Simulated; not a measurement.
# Band structure of SrCd

```yaml
crystal:
  lattice:
    - [4.00300, 0.00000, 0.00000]
    - [0.00000, 4.00300, 0.00000]
    - [0.00000, 0.00000, 4.00300]
  atoms:
    - { symbol: Sr, position: [0.50000, 0.50000, 0.50000] }
    - { symbol: Cd, position: [0.00000, 0.00000, 0.00000] }
```

Atom numbers follow the list: Sr1, Cd2.

The cell is COD entry 2310286, as deposited and not checked against the literature; nothing was relaxed.

Computed with an electronic-structure code, DFT, r2SCAN, all-electron LAPW, scalar-relativistic.

The runs use a Γ-centred 10×10×10 k mesh, Fermi–Dirac smearing of 0.08 eV, basis error target 0.5 meV/atom, no spin polarisation.

Points in fractions of the reciprocal vectors of this cell: Γ (0, 0, 0), X (0, 0.5, 0), M (0.5, 0.5, 0), R (0.5, 0.5, 0.5). The path joins them by straight lines in the order Γ–X–M–Γ–R–X–R–M; legs that retrace an earlier one aren't tabulated. Energies are in eV from the Fermi level.

(1) Metal or insulator at this level of theory?

(2) Tabulate bands 20 to 26, counted from the lowest band of the run, along the path.

## Answers

(1) No gap opens: metallic or semimetallic.

(2) 
| k (1/Å) | point | band 20 | band 21 | band 22 | band 23 | band 24 | band 25 | band 26 |
| --- | --- | --- | --- | --- | --- | --- | --- | --- |
| 0.00 | Γ | -8.89 | -8.89 | -6.07 | 1.64 | 1.64 | 4.23 | 4.23 |
| 0.16 |  | -8.89 | -8.89 | -5.95 | 1.40 | 1.68 | 3.91 | 3.91 |
| 0.31 |  | -8.90 | -8.89 | -5.60 | 0.57 | 1.78 | 3.37 | 3.37 |
| 0.47 |  | -8.91 | -8.88 | -5.03 | -0.60 | 1.93 | 2.91 | 2.91 |
| 0.63 |  | -8.89 | -8.88 | -4.32 | -1.76 | 2.06 | 2.61 | 2.61 |
| 0.78 | X | -8.88 | -8.87 | -3.81 | -2.42 | 2.11 | 2.51 | 2.51 |
| 0.94 |  | -8.89 | -8.86 | -3.77 | -2.27 | 2.19 | 2.20 | 2.62 |
| 1.10 |  | -8.91 | -8.84 | -3.67 | -1.86 | 1.51 | 2.34 | 2.93 |
| 1.26 |  | -8.93 | -8.80 | -3.50 | -1.23 | 0.75 | 2.30 | 3.40 |
| 1.41 |  | -8.95 | -8.77 | -3.32 | -0.51 | 0.15 | 1.87 | 3.95 |
| 1.57 | M | -8.96 | -8.75 | -3.24 | -0.08 | -0.08 | 1.51 | 4.24 |
| 1.79 |  | -8.94 | -8.78 | -3.46 | -0.44 | 0.04 | 2.14 | 3.82 |
| 2.01 |  | -8.91 | -8.86 | -4.23 | -0.21 | 0.38 | 2.67 | 3.34 |
| 2.24 |  | -8.91 | -8.89 | -5.16 | 0.75 | 0.87 | 2.71 | 3.31 |
| 2.46 |  | -8.90 | -8.89 | -5.83 | 1.38 | 1.53 | 3.26 | 3.75 |
| 2.68 | Γ | -8.89 | -8.89 | -6.07 | 1.64 | 1.64 | 4.23 | 4.23 |
| 2.95 |  | -8.90 | -8.89 | -5.72 | 1.42 | 1.42 | 2.77 | 4.07 |
| 3.22 |  | -8.92 | -8.92 | -4.77 | 0.93 | 0.93 | 1.60 | 3.58 |
| 3.50 |  | -8.85 | -8.85 | -3.57 | 0.17 | 0.17 | 1.59 | 3.65 |
| 3.77 |  | -8.78 | -8.78 | -2.32 | -0.55 | -0.55 | 1.17 | 4.09 |
| 4.04 | R | -8.75 | -8.75 | -0.83 | -0.83 | -0.83 | -0.67 | 5.04 |
| 4.26 |  | -8.78 | -8.76 | -2.04 | -0.73 | -0.60 | 0.88 | 4.16 |
| 4.48 |  | -8.85 | -8.79 | -2.93 | -0.78 | 0.03 | 2.51 | 3.44 |
| 4.70 |  | -8.93 | -8.83 | -3.47 | -1.42 | 0.97 | 2.76 | 2.94 |
| 4.93 |  | -8.89 | -8.86 | -3.73 | -2.14 | 1.99 | 2.28 | 2.66 |
| 5.15 | X | -8.88 | -8.87 | -3.81 | -2.42 | 2.11 | 2.51 | 2.51 |
| 6.26 | R | -8.75 | -8.75 | -0.83 | -0.83 | -0.83 | -0.67 | 5.04 |
| 6.42 |  | -8.77 | -8.75 | -1.68 | -0.76 | -0.76 | 0.40 | 4.31 |
| 6.57 |  | -8.82 | -8.75 | -2.38 | -0.59 | -0.59 | 1.76 | 3.19 |
| 6.73 |  | -8.89 | -8.75 | -2.86 | -0.36 | -0.36 | 2.28 | 3.31 |
| 6.89 |  | -8.94 | -8.75 | -3.14 | -0.16 | -0.16 | 1.70 | 4.31 |
| 7.04 | M | -8.96 | -8.75 | -3.24 | -0.08 | -0.08 | 1.51 | 4.24 |

Time and hardware: the run behind this (2 atoms in its input) needed 17 s (wall time) on one thread (processor not recorded). The program was a development build.
